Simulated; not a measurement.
**InP: stiffness from a series of strains**

```
CELL_PARAMETERS angstrom
0.00000 2.85500 2.85500
2.85500 0.00000 2.85500
2.85500 2.85500 0.00000
ATOMIC_POSITIONS crystal
In 0.00000 0.00000 0.00000
P 0.50000 0.50000 0.50000
```

Atoms are numbered in the order listed.

The geometry is COD entry 1538565, unchecked; take it as a test cell.

No spin–orbit coupling, which matters for the heavy atoms here.

Level of theory: DFT, PBE, all-electron LAPW, scalar-relativistic.

Settings: a Γ-centred 11×11×11 k mesh, Fermi–Dirac smearing of 0.03 eV, basis error target 0.25 meV/atom, no spin polarisation.

The strain is applied along the Cartesian axes of the cell as listed (the other components stay zero). Fractional coordinates are held (clamped ions).

σ is the change of stress from the unstrained cell, whose pressure is -5.36 GPa (positive in compression); in σ tension is positive, so slopes are stress–strain coefficients at that pressure. In a metal the k mesh adds noise.

Only quantities that a quadratic follows smoothly over the whole series are listed; rougher ones are left out.

```tsv
εzz	σzz (GPa)	σxx (GPa)
-0.0300	-3.67	-0.60
-0.0100	-1.07	-0.19
0.0000	0.00	0.00
0.0100	0.92	0.18
0.0200	1.72	0.34
0.0300	2.40	0.49
```

(1) Fit the series and read off the stiffness at zero strain.

(2) One run, at εzz = -0.0200, is withheld. Predict its row.

Answers

(1) Least-squares fits y = p0 + p1 x + p2 x² to the rows give σzz (GPa): p1 = 101, p2 = -700; σxx (GPa): p1 = 18.2, p2 = -62. So C11 = 101 GPa and C12 = 18 GPa, which gives B = (C11 + 2 C12)/3 = 46 GPa.

(2) The fits give -2.30, -0.39; the run gave -2.29, -0.38.

Cost: 7 timed runs behind this (inputs of 2 atoms) needed 11 to 20 s of wall time each (median 16 s), on one thread of Intel Xeon 6975P-C (Granite Rapids) or Intel Xeon Platinum 8488C (Sapphire Rapids), where recorded. Launch command of the longest: `dft run input.yaml --threads 1 --pin off --max-ram 3072MiB --backend cpu --events-out ev --progress --plain --runs-dir out`. Some hosts were shared with other jobs. The program was a development build.
